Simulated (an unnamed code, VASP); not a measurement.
Given: the input of a run of the unnamed code on MoSe2.

File input.yaml:

```yaml
crystal:
  lattice:
    - [1.6600684646, 0.9584409749, 6.859786385]
    - [-1.6600684646, 0.9584409749, 6.859786385]
    - [0.0, -1.9168819498, 6.859786385]
  atoms:
    - { symbol: Mo, position: [0.66675996, 0.66675996, 0.66675996] }
    - { symbol: Se, position: [0.25306245, 0.25306245, 0.25306245] }
    - { symbol: Se, position: [0.41384459, 0.41384459, 0.41384459] }
hamiltonian:
  xc: pbe
  pseudopotentials: { kind: paw_fr }
magnetization:
  noncollinear: true
  spin_orbit: true
kpoints:
  mp_grid: { grid: [7, 7, 7] }
  band_path:
    path:
      - [[0.0, 0.0, 0.0], [0.5, 0.0, 0.0], [0.5, 0.1796808914, -0.1796808914]]
      - [[0.8203191086, 0.5, 0.1796808914], [0.5, 0.5, 0.5], [0.0, 0.0, 0.0], [0.3398404457, 0.0, -0.3398404457]]
      - [[0.6601595543, 0.3398404457, 0.0], [0.5, 0.5, 0.0], [0.6601595543, 0.6601595543, 0.1796808914], [0.5, 0.5, 0.5]]
      - [[0.5, 0.0, 0.0], [0.8203191086, 0.3398404457, 0.3398404457]]
    npoints: 14
scf:
  occupations: { method: fermi_dirac, width: 0.05 }
  n_extra_bands: 7
output:
  forces: true
  stress: true
  eigenvalues: true
  fatbands: false
```

Potentials or basis: unnamed-code PAW.

The run is started by

```bash
$ dft run input.yaml --threads 2 --pin off --max-ram 5632MiB --backend cpu --events-out ev --progress --plain --runs-dir out
```

Q: Translate it to VASP 6.6.1. Potentials there: VASP PAW PBE potentials, release 64 (Mo_sv, Se).

A: As run (the cutoff follows the program's own potentials):

The input INCAR:

```
PREC     = Accurate       # precision mode
ENCUT    = 520            # plane-wave cutoff, eV
EDIFF    = 1E-6           # SCF threshold, eV
ISMEAR   = -1             # smearing method
SIGMA    = 0.05           # smearing width, eV
LREAL    = False          # projectors in reciprocal space
LASPH    = True           # aspherical terms in the spheres
NELM     = 100            # most SCF steps
ALGO     = Fast           # electronic algorithm
ISIF     = 2              # what is computed and relaxed
LWAVE    = False          # write WAVECAR
LCHARG   = False          # write CHGCAR
MAGMOM   = 0 0 0 0 0 0 0 0 0 # initial moments
LORBIT   = 11             # projections on sites
LSORBIT  = True           # spin-orbit coupling
GGA_COMPAT= False        
LMAXMIX  = 4              # l up to which the mixer works
GGA      = PE             # functional
NBANDS   = 39             # bands
```

KPOINTS

```
regular mesh
0
Gamma
  7 7 7
```

File POSCAR:

```
MoSe2
1.0
    1.6600684646      0.9584409749      6.8597863850
   -1.6600684646      0.9584409749      6.8597863850
    0.0000000000     -1.9168819498      6.8597863850
Mo Se
1 2
Direct
    0.6667599600      0.6667599600      0.6667599600
    0.2530624500      0.2530624500      0.2530624500
    0.4138445900      0.4138445900      0.4138445900
```

KPOINTS_OPT

```
path GLB1,BZGX,QFP1Z,LP
15
line-mode
reciprocal
 0.0000000000  0.0000000000  0.0000000000  G
 0.5000000000  0.0000000000  0.0000000000  L

 0.5000000000  0.0000000000  0.0000000000  L
 0.5000000000  0.1796808914 -0.1796808914  B1

 0.8203191086  0.5000000000  0.1796808914  B
 0.5000000000  0.5000000000  0.5000000000  Z

 0.5000000000  0.5000000000  0.5000000000  Z
 0.0000000000  0.0000000000  0.0000000000  G

 0.0000000000  0.0000000000  0.0000000000  G
 0.3398404457  0.0000000000 -0.3398404457  X

 0.6601595543  0.3398404457  0.0000000000  Q
 0.5000000000  0.5000000000  0.0000000000  F

 0.5000000000  0.5000000000  0.0000000000  F
 0.6601595543  0.6601595543  0.1796808914  P1

 0.6601595543  0.6601595543  0.1796808914  P1
 0.5000000000  0.5000000000  0.5000000000  Z

 0.5000000000  0.0000000000  0.0000000000  L
 0.8203191086  0.3398404457  0.3398404457  P
```

Potentials or basis: VASP PAW PBE potentials, release 64 (Mo_sv, Se).

Run with:

```console
$ cat potpaw_PBE.64/Mo_sv/POTCAR potpaw_PBE.64/Se/POTCAR > POTCAR
$ mpirun -np 1 vasp_ncl > vasp.out
```

Both were run:

|  | VASP | unnamed code | unnamed code less VASP |
| --- | --- | --- | --- |
| gap on the k mesh at the Fermi level (eV) | 1.24 | 1.24 | +0.002 |
| least direct gap on the mesh (eV) | 1.69 | 1.68 | -0.002 |
| gap along the band path (eV) | 1.09 | 1.10 | +0.003 |
| pressure (GPa) | 1.6 | 1.4 | -0.24 |
| largest component of the traceless stress (GPa) | 1.02 | 0.98 | -0.042 |
| rms of the force components (eV/Å) | 0.118 | 0.101 | -0.0171 |

Atom by atom the forces differ by 0.017 eV/Å (rms over components). With one functional, cell and mesh, what is left measures potentials, basis and numerics. The two sets of potentials don't hold the same shells in valence.

Caveats: the k mesh misses the band edges, so the gap on the mesh is wider than the one along the path (unnamed code).

Time and hardware:

- unnamed code: 50 s of wall time on 2 threads of an Arm Neoverse V2, started by `dft run input.yaml --threads 2 --pin off --max-ram 5632MiB --backend cpu --events-out ev --progress --plain --runs-dir out`.

Each run was timed once on a shared host, so it is rough. A time includes anything else that the run computed. The unnamed code was a development build. These times show the scale of the cost.
